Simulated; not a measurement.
**Trial inputs on Ag₂S**

The reference input for the program (plane-wave DFT with PAW):

```yaml
crystal:
  lattice:
    - [0.0, 3.123988, 3.123988]
    - [3.123988, 0.0, 3.123988]
    - [3.123988, 3.123988, 0.0]
  atoms:
    - { symbol: Ag, position: [0.75, 0.75, 0.75] }
    - { symbol: Ag, position: [0.25, 0.25, 0.25] }
    - { symbol: S, position: [0.0, 0.0, 0.0] }
basis:
  ecutwfc: 420
kpoints:
  mp_grid: { grid: [6, 6, 6] }
hamiltonian:
  xc: pbe
scf:
  occupations: { method: gaussian, width: 0.1 }
output:
  forces: true
  stress: true
  eigenvalues: true
```

Command:

```bash
dft run input.yaml --threads 1 --pin off --max-ram 1331MiB --backend cpu --events-out ev --progress --plain --runs-dir out
```

The run converges in 6 SCF iterations on 16 irreducible k-points: pressure -0.32 GPa, no gap.

These settings were drawn at random to show what each does; none of the numbers is a converged property of the crystal. Each trial's input is given as a difference from the reference's; energies are extrapolated to zero smearing where there is one, and pressure is positive in compression. Charged cells sit in a uniform background, and their pressures hang on that convention.

Trial 1 (origin moved):

```diff
 crystal:
   atoms:
-    - { symbol: Ag, position: [0.75, 0.75, 0.75] }
-    - { symbol: Ag, position: [0.25, 0.25, 0.25] }
-    - { symbol: S, position: [0.0, 0.0, 0.0] }
+    - { symbol: Ag, position: [0.952, 1.498, 0.885] }
+    - { symbol: Ag, position: [0.452, 0.998, 0.385] }
+    - { symbol: S, position: [0.202, 0.748, 0.135] }
 kpoints:
-  mp_grid: { grid: [6, 6, 6] }
+  mp_grid: { kspacing: 1.1 }
 scf:
-  occupations: { method: gaussian, width: 0.1 }
+  occupations: { method: gaussian }
 output:
+  optics: { e_range: [0, 10], sigma: 0.2 }
```

The run converges in 8 SCF iterations on 3 irreducible k-points: energy 299 meV per atom above the reference, pressure 1.90 GPa, no gap. It warns that optics were asked on partly filled bands.

Trial 2 (origin moved):

```diff
 crystal:
   atoms:
-    - { symbol: Ag, position: [0.75, 0.75, 0.75] }
-    - { symbol: Ag, position: [0.25, 0.25, 0.25] }
-    - { symbol: S, position: [0.0, 0.0, 0.0] }
+    - { symbol: Ag, position: [1.303, 1.699, 1.166] }
+    - { symbol: Ag, position: [0.803, 1.199, 0.666] }
+    - { symbol: S, position: [0.553, 0.949, 0.416] }
 basis:
-  ecutwfc: 420
+  ecutwfc: "11 Ha"
 hamiltonian:
+  pseudopotentials: { kind: nc }
 scf:
+  eigensolver: { kind: davidson, full_accuracy: true }
+  max_iter: 72
```

The run converges in 9 SCF iterations on 16 irreducible k-points: pressure -8.00 GPa (unreliable at so low a cutoff), no gap. It warns that the cutoff lies under the recommended one, 960 eV for these potentials.

Trial 3:

```diff
 basis:
-  ecutwfc: 420
+  ecutwfc: 190
+  ecutrho_ratio: 10
 hamiltonian:
+  pseudopotentials: { kind: nc }
 scf:
-  occupations: { method: gaussian, width: 0.1 }
+  occupations: { method: tetrahedron_uncorrected }
+  convergence: { dr2_threshold: "1e-7 eV" }
```

The run converges in 10 SCF iterations on 16 irreducible k-points: pressure 8.76 GPa (unreliable at so low a cutoff), no gap. It warns that the printed bands weren't solved further after the SCF; that the cutoff lies under the recommended one, 960 eV for these potentials; that the SCF threshold is loose for the stress.

Trial 4 (atoms moved):

```diff
 crystal:
   atoms:
-    - { symbol: Ag, position: [0.75, 0.75, 0.75] }
-    - { symbol: Ag, position: [0.25, 0.25, 0.25] }
-    - { symbol: S, position: [0.0, 0.0, 0.0] }
+    - { symbol: Ag, position: [0.6764489031, 0.6523053088, 0.8623232486] }
+    - { symbol: Ag, position: [0.1788299815, 0.2505862722, 0.2511159019] }
+    - { symbol: S, position: [0.0068969934, -0.0198914068, -0.0582724463] }
 basis:
-  ecutwfc: 420
+  ecutwfc: 500
 kpoints:
-  mp_grid: { grid: [6, 6, 6] }
+  mp_grid: { grid: [2, 2, 2] }
 hamiltonian:
-  xc: pbe
+  xc: r2scan
+  hubbard: { sites: [{ species: Ag, l: d, u_eff: 7.7 }] }
 scf:
+  n_extra_bands: 5
```

The run converges in 7 SCF iterations on 8 irreducible k-points: pressure 6.46 GPa, largest force 0.530 eV/Å. Under a U the state reached may not be the lowest.

Trial 5:

```diff
 basis:
-  ecutwfc: 420
+  ecutwfc: "18 Ha"
 scf:
+  convergence: { dr2_threshold: "1e-11 eV" }
```

The run converges in 8 SCF iterations on 16 irreducible k-points: energy 1.34 meV per atom below the reference, pressure -0.32 GPa, no gap.

Trial 6:

```diff
 basis:
-  ecutwfc: 420
+  ecutwfc: "31 Ry"
 kpoints:
-  mp_grid: { grid: [6, 6, 6] }
+  mp_grid: { grid: [4, 4, 4] }
 hamiltonian:
-  xc: pbe
+  xc: pbesol
```

The run converges in 6 SCF iterations on 8 irreducible k-points: pressure -4.79 GPa, no gap.

Trial 7:

```diff
 scf:
-  occupations: { method: gaussian, width: 0.1 }
+  occupations: { method: tetrahedron_uncorrected }
+  lower_state_search: "off"
```

The run converges in 7 SCF iterations on 16 irreducible k-points: energy 0.11 meV per atom above the reference, pressure -0.32 GPa, no gap. It warns that the printed bands weren't solved further after the SCF.

Trial 8:

```diff
+total_charge: 1
 basis:
-  ecutwfc: 420
+  ecutwfc: 260
 kpoints:
-  mp_grid: { grid: [6, 6, 6] }
+  mp_grid: { kspacing: 0.76 }
 hamiltonian:
+  hubbard: { sites: [{ species: Ag, l: d, u_eff: 2.5 }] }
 scf:
-  occupations: { method: gaussian, width: 0.1 }
+  occupations: { method: fermi_dirac, width: "300 K" }
+  smearing: 0.1
+  max_iter: 55
```

The program refuses the input:

```text
Error: YAML parse error: error: line 20 column 3: unknown field `smearing`, expected one of max_iter, algorithm, n_extra_bands, self_checks, convergence, lower_state_search, omitted_lower_state_checks, lower_solution_reach, mixing, occupations, eigensolver, initial_density, exx
```

Next try, without the unknown key:

```diff
 scf:
-  smearing: 0.1
```

The run converges in 15 SCF iterations on 4 irreducible k-points: pressure -2.56 GPa (with the neutralising background of the charged cell), no gap. It warns that the cutoff lies under the recommended one, 420 eV for these potentials; that the count of filled bands differs between k-points.

Trial 9:

```diff
 scf:
-  occupations: { method: gaussian, width: 0.1 }
+  occupations: { method: cold, width: 0.088 }
```

The run converges in 5 SCF iterations on 16 irreducible k-points: energy 0.12 meV per atom below the reference, pressure -0.32 GPa, no gap.

Trial 10:

```diff
 kpoints:
-  mp_grid: { grid: [6, 6, 6] }
+  mp_grid: { grid: [3, 2, 1], shift: [0.42, 0.05, 0.38] }
```

The run converges in 7 SCF iterations on 6 irreducible k-points: energy 291 meV per atom below the reference, pressure -4.11 GPa, largest force 0.819 eV/Å, gap on the sampled k-points 1.99 eV (the reference is a metal, so it comes from the sampling or the changed settings). It warns that the mesh lowers the symmetry.

Wall-clock times with 3 atoms in the input, where recorded: PBEsol single point, 1.9 s; PBE+U single point, 3.3 s; PBE single point (8 runs), 1.4 to 21 s each; r2SCAN+U single point, 14 s. They ran on one thread (processor not recorded). The times give a sense of scale, and aren't a controlled comparison. The program was a development build.
